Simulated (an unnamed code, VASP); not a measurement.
This is a calculation of Cu for the unnamed code.

Contents of input.yaml:

```yaml
crystal:
  lattice:
    - [1.242361202, -4.0543660062, 0.0]
    - [1.242361202, 4.0543660062, 0.0]
    - [0.0, 0.0, 2.5240469776]
  atoms:
    - { symbol: Cu, position: [0.86613335, 0.13386665, 0.75] }
    - { symbol: Cu, position: [0.13386665, 0.86613335, 0.25] }
hamiltonian:
  xc: pbe
  pseudopotentials: { kind: paw }
kpoints:
  mp_grid: { grid: [11, 11, 11] }
scf:
  occupations: { method: fermi_dirac, width: 0.05 }
output:
  forces: true
  stress: true
  eigenvalues: true
```

Potentials or basis: unnamed-code PAW.

Run with:

```console
$ dft run input.yaml --threads 2 --pin off --max-ram 5120MiB --backend cpu --events-out ev --progress --plain --runs-dir out
```

Question: Set up the same calculation for VASP 6.6.1. Potentials there: VASP PAW PBE potentials, release 64 (Cu).

Answer: As run (the cutoff follows the program's own potentials):

INCAR

```
PREC = Accurate
ENCUT = 520
EDIFF = 1E-7
ISMEAR = -1
SIGMA = 0.05
LREAL = F
LASPH = T
NELM = 100
ALGO = Normal
ISIF = 2
LWAVE = F
LCHARG = F
GGA = PE
NBANDS = 18
```

KPOINTS

```
Automatic mesh
0
Gamma
  11 11 11
```

Contents of POSCAR:

```
Cu
1.0
    1.2423612020     -4.0543660062      0.0000000000
    1.2423612020      4.0543660062      0.0000000000
    0.0000000000      0.0000000000      2.5240469776
Cu
2
Direct
    0.8661333500      0.1338666500      0.7500000000
    0.1338666500      0.8661333500      0.2500000000
```

Potentials or basis: VASP PAW PBE potentials, release 64 (Cu).

Launch:

```console
$ cat potpaw_PBE.64/Cu/POTCAR > POTCAR
$ mpirun -np 1 vasp_std > vasp.out
```

Both were run:

|  | VASP | unnamed code | unnamed code less VASP |
| --- | --- | --- | --- |
| gap on the k mesh at the Fermi level (eV) | none | none | - |
| pressure (GPa) | -1.0 | -1.5 | -0.47 |
| largest component of the traceless stress (GPa) | 0.63 | 0.68 | +0.058 |
| rms of the force components (eV/Å) | 0.011 | 0.012 | +0.0012 |

Atom by atom the forces differ by 0.001 eV/Å (rms over components). A gap of «none» marks a metal or a gap that the smearing closes. With one functional, cell and mesh, what is left measures potentials, basis and numerics. The two sets of potentials don't hold the same shells in valence.

Time and hardware:

- unnamed code: 3.4 s of wall time on 2 threads of an Arm Neoverse V1, started by `dft run input.yaml --threads 2 --pin off --max-ram 5120MiB --backend cpu --events-out ev --progress --plain --runs-dir out`.

Each time is that of a single run on a host shared with other jobs, which can slow it. A time includes anything else that the run computed. The unnamed code was a development build. These times show the scale of the cost.
